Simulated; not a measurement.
The system is In2Au.

```xyz
3
Lattice="0.0000 3.2510 3.2510 3.2510 0.0000 3.2510 3.2510 3.2510 0.0000" Properties=species:S:1:pos:R:3 pbc="T T T"
Au    0.0000    0.0000    0.0000
In    4.8765    4.8765    4.8765
In    1.6255    1.6255    1.6255
```

```yaml
Program: an electronic-structure code
Task: relaxation of cell and atoms
Functional: revPBE
Dispersion: D3(BJ)
Potentials_or_basis: built-in PAW
Cutoff: "420 eV (not typed: the program's choice for these potentials)"
k_mesh: 7 × 7 × 7
Occupations: fermi-dirac, width 0.05 eV
Spin: no spin polarisation
```

At the start: volume 22.91 Å³/atom.

Task: Where does the relaxation end?

Result: It ends after 4 steps and the volume is 23.59 Å³/atom (+3.0 %); space group Fm-3m (No. 225, to 0.05 Å).

Step by step:
```tsv
step	energy change (eV)	largest force (eV/Å)	volume (Å³)
1	0.0000	0.0000	68.72
2	-0.0069	0.0000	71.71
3	-0.0098	0.0000	70.77
4	-0.0106	0.0000	70.77
```

Final structure:
```
CELL_PARAMETERS angstrom
0.00000 3.28299 3.28299
3.28299 0.00000 3.28299
3.28299 3.28299 0.00000
ATOMIC_POSITIONS crystal
Au 0.00000 0.00000 0.00000
In 0.75000 0.75000 0.75000
In 0.25000 0.25000 0.25000
```

Caveat: the plane-wave basis is chosen anew once the cell has moved, so the energies of steps on either side of that aren't comparable; pairwise dispersion overbinds metals, which lowers pressure and volume; the PAW data sets come from PBE, with cores solved anew for the run's functional, which leaves a small shift of forces and pressure.

Cost: the revPBE+D3(BJ) cell relaxation behind this (3 atoms in its input) took 9.3 s of wall time on 2 threads of Intel Xeon Platinum 8259CL (Skylake/Cascade Lake), with a peak memory of 0.41 GiB. The command was `dft run input.yaml --threads 2 --pin off --max-ram 5632MiB --backend cpu --events-out ev --progress --plain --runs-dir out`. The host was shared, and the program was a development build.
